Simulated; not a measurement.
Nb: the effect of functional

Nb:

```
CELL_PARAMETERS angstrom
0.00000 2.07182 2.07182
2.07182 0.00000 2.07182
2.07182 2.07182 0.00000
ATOMIC_POSITIONS crystal
Nb 0.00000 0.00000 0.00000
```

This isn't the form of Nb at room conditions, which is bcc.

The cell isn't the ideal one: volume scaled by 0.94.

Alike in all runs:

* Program: an electronic-structure code
* Task: single point
* Potentials or basis: all-electron LAPW, scalar-relativistic
* Basis error allowed: 0.001 eV/atom
* k mesh: 11 × 11 × 11
* Occupations: fermi-dirac, width 0.05 eV
* Spin: no spin polarisation

| functional | cutoff | pressure (GPa) |
| --- | --- | --- |
| LDA | 209 eV (chosen from the basis error) | -1.0 |
| PBEsol | 209 eV (chosen from the basis error) | ? |
| r2SCAN | 210 eV (chosen from the basis error) | 8.4 |

What does the run with functional PBEsol give?

Pressure 3.0 GPa.

Wall times: LDA single point, 4.3 s; PBEsol single point, 4.4 s; r2SCAN single point, 5.8 s. They ran on one thread of Arm Neoverse V1. Each time covers all that its run computed. The hosts were shared, and the program was a development build.
